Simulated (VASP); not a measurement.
The system is Ti5Si3.

```
Ti Si
1.0
     7.46500    0.00000    0.00000
    -3.73250    6.46488    0.00000
     0.00000    0.00000    5.16200
Ti Si
10 6
Direct
  0.33333 0.66667 0.00000
  0.66667 0.33333 0.50000
  0.66667 0.33333 0.00000
  0.33333 0.66667 0.50000
  0.23000 0.00000 0.25000
  0.23000 0.23000 0.75000
  0.00000 0.23000 0.25000
  0.77000 0.00000 0.75000
  0.77000 0.77000 0.25000
  0.00000 0.77000 0.75000
  0.60000 0.00000 0.25000
  0.60000 0.60000 0.75000
  0.00000 0.60000 0.25000
  0.40000 0.00000 0.75000
  0.40000 0.40000 0.25000
  0.00000 0.40000 0.75000
```

- Program: VASP 6.6.1
- Task: relaxation of cell and atoms
- Functional: PBE
- Potentials or basis: VASP PAW PBE potentials, release 64 (Ti_sv, Si)
- Cutoff: 520 eV
- k mesh: 4 × 4 × 5
- Occupations: gaussian, width 0.1 eV
- Spin: no spin polarisation

At the start: pressure -1.6 GPa; volume 15.57 Å³/atom.

Where does the relaxation end?

Over 9 steps the energy falls by 37.0 meV/atom and the volume is 15.50 Å³/atom (-0.5 %); space group P6_3/mcm (No. 193, to 0.05 Å).

Step by step:
```
step  energy change (eV)  largest force (eV/Å)  pressure (GPa)  volume (Å³)
   1              0.0000                1.2043           -1.57       249.12
   2             -0.3575                0.6626            1.52       243.65
   3             -0.4042                0.3578            3.32       240.97
   4             -0.5448                0.2741           -1.33       249.66
   5             -0.5474                0.2749           -0.82       248.58
   6             -0.5862                0.1337            0.02       247.75
   7             -0.5863                0.1275            0.07       247.71
   8             -0.5917                0.0316           -0.02       247.87
   9             -0.5921                0.0046           -0.06       247.93
```

Final structure:
```
Ti Si
1.0
     7.47086    0.00000    0.00000
    -3.73543    6.46996    0.00000
     0.00000    0.00000    5.12928
Ti Si
10 6
Direct
  0.33333 0.66667 0.00000
  0.66667 0.33333 0.50000
  0.66667 0.33333 0.00000
  0.33333 0.66667 0.50000
  0.25038 0.00000 0.25000
  0.25038 0.25038 0.75000
  0.00000 0.25038 0.25000
  0.74962 0.00000 0.75000
  0.74962 0.74962 0.25000
  0.00000 0.74962 0.75000
  0.60813 0.00000 0.25000
  0.60813 0.60813 0.75000
  0.00000 0.60813 0.25000
  0.39187 0.00000 0.75000
  0.39187 0.39187 0.25000
  0.00000 0.39187 0.75000
```

The PBE cell relaxation behind this (16 atoms in its input) needed 11 min of wall time on 4 MPI ranks of Intel Xeon Platinum 8259CL (Skylake/Cascade Lake). Command: `mpirun -np 4 vasp_std > vasp.out`. The host was shared, so the time is rough.
